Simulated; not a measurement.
LuFeC₂ (Amm2); collinear moments.

```yaml
crystal:
  lattice:
    - [3.45355, 0.00000, 0.00000]
    - [0.00000, 2.24876, 2.95638]
    - [0.00000, -2.24876, 2.95638]
  atoms:
    - { symbol: Lu, position: [0.00000, 0.99225, 0.99225] }
    - { symbol: Fe, position: [0.50000, 0.39129, 0.39129] }
    - { symbol: C, position: [0.50000, 0.85728, 0.54418] }
    - { symbol: C, position: [0.50000, 0.54418, 0.85728] }
```

Geometry: a structure from the Materials Project; nothing is relaxed.

Settings: PBE, 6×6×6 k mesh, Fermi–Dirac smearing of 0.08 eV. PAW means the program on its default frozen-core files. Site moments are integrated in spheres about the atoms. Start moments (μB): Fe2 3.

The self-consistent cycle went as follows.

```
iteration  Harris–Foulkes energy less the last (meV)  density residual (eV)  M (μB)  ∫|m| (μB)
        1                                  -1570.359                1.6e+01  2.1469     2.5428
        2                                   -280.870                2.7e+00  1.5810     2.0613
        3                                    -38.728                1.3e+00  1.7429     2.2022
        4                                     31.306                5.8e-01  1.5441     1.9765
        5                                     49.726                2.0e-01  1.4835     1.8781
        6                                      4.263                8.2e-02  1.2476     1.5481
        7                                     -3.715                1.5e-02  1.0781     1.3114
        8                                      0.843                1.1e-02  1.0194     1.2215
        9                                      0.208                4.7e-04  1.0192     1.2230
       10                                     -0.015                1.1e-04  0.9910     1.1823
       11                                     -0.017                2.1e-05  0.9867     1.1763
       12                                     -0.004                3.1e-05  0.9845     1.1731
       13                                      0.000                1.0e-05  0.9822     1.1700
       14                                      0.000                1.3e-06  0.9823     1.1701
       15                                      0.000                1.3e-07  0.9825     1.1704
       16                                      0.000                2.5e-07  0.9824     1.1704
       17                                      0.000                2.3e-08  0.9825     1.1704
```

Site moments (μB): Lu1 -0.01, Fe2 0.91, C3 0.00, C4 0.00. Cell moment 0.98 μB.

The runs typed with the search for lower states off end where their start leads. Spin–orbit coupling is left out although heavy atoms are present. None of this fixes the real material's magnetic order: only patterns that fit the cell were computed, without spin fluctuations and on one mesh and smearing, with a functional that can overstate moments.

Timing: a run of the calculation behind this (4 atoms in its input) took 17 s on 2 threads of Arm Neoverse V1, with a peak memory of 0.44 GiB. The command was `dft run input.yaml --threads 2 --pin off --max-ram 4096MiB --backend cpu --events-out ev --progress --plain --runs-dir out`. The host was shared, so the time is rough. The program was a development build.
